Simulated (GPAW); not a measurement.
Runs of GPAW 26.7.0 on AlAs. The structure is cubic, space group F-43m (No. 216). Conventional cell: a = 5.661 Å, b = 5.661 Å, c = 5.661 Å, α = 90.00°, β = 90.00°, γ = 90.00°. As (site symmetry -43m) is surrounded by 4 Al at 2.45 Å. Around Al (site symmetry -43m) lie 4 As at 2.45 Å. 

```csv
level,potentials or basis,spin,k mesh,spin axis theta (degrees),spin axis phi (degrees),eigensolver,mesh quality,gap on the mesh (eV),pressure (GPa)
PBEint,"PAW data sets generated in the run's folder for this functional, pw","SOC, no magnetisation",8 × 8 × 8,0,0,-,not flagged,1.23,1.6
BP86,"PAW data sets generated in the run's folder for this functional, pw","SOC, no magnetisation",8 × 8 × 8,0,0,-,not flagged,(b),3.1
LDA,"the program's PAW data sets (release 1.2.1) made for this functional, pw","non-collinear, zero start, SOC",4 × 4 × 4,-,-,-,coarse,1.20,-
revTPSS,"GPAW PAW data sets (gpaw-data 1.2.1), pw","SOC, no magnetisation",8 × 8 × 8,0,0,davidson,not flagged,(a),1.3
```

Alike in all rows: task band structure; cell as given; cutoff (eV) 600; smearing fermi-dirac 0.05 eV.

Task: Fill in the values left out.

Result: (a) 1.32; (b) 1.41.

Caveats: some runs use coarse meshes; this program's spin-orbit splittings come out too wide for heavy elements; spin-orbit coupling was added after a scalar SCF, so levels and gaps hold it while energy, forces, pressure and moments don't (some runs); the PAW data sets were made with another functional, which shifts forces and pressure a little (some runs).

A k mesh can miss the band edges, and rows without SOC leave out spin-orbit coupling on As.

Wall time of the runs with 2 atoms in the input: PBEint band structure, 22 s; BP86 band structure, 22 s; revTPSS band structure, 58 s; LDA band structure with spin-orbit coupling, 6.1 min. They ran on one thread of Intel Xeon Platinum 8488C (Sapphire Rapids). This isn't a like-for-like benchmark. The hosts were shared with other jobs, which can slow a run.
